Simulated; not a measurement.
# MnNi: strain energy, fitted

The structure is a Materials Project entry; whether it is the stable form wasn't checked. The program: PBE, PAW, 420 eV, Γ-centred 14×14×14 mesh on 2 atoms, Gaussian smearing 0.10 eV; collinear spin, largest moment 3.5 μB. Series: strain along c alone, the other axes held, atoms fixed by symmetry; x is the strain in per cent. y is the free energy over the unstrained cell, V0 = 12.436 Å³/atom.

```tsv
x (%)	y (meV/atom)
-3.0	?
-2.0	2.53
-1.0	0.60
0.0	0.00
1.0	0.54
2.0	2.14
3.0	4.77
```

Problem. Fit y = c2 x² + c3 x³ to the other rows, turn c2 into a modulus, and predict the missing energy.

Solution. Least squares on the rows shown. y = 0.5884 x² − 0.02021 x³. In eV per unit strain² c2 is 5.884; this is C33 with relaxed ions (E = ½ C33 V0 ε²): 2 × 5.884 × 160.2 / (12.436) = 152 GPa. At x = -3.0 the fit asked for gives 5.84 meV/atom. The run gave 5.92 meV/atom, so the fit is 0.08 meV/atom too low, a small miss on the scale of the series.

Only parallel moments were tried here. The moments are parallel here; the real alloy orders antiferromagnetically, with another cell and stiffness.

Time and hardware: 7 of the runs behind this (PBE single point; inputs of 2 atoms) needed 18 to 36 s of wall time each (median 18 s), on one thread (processor not recorded). The program was a development build.
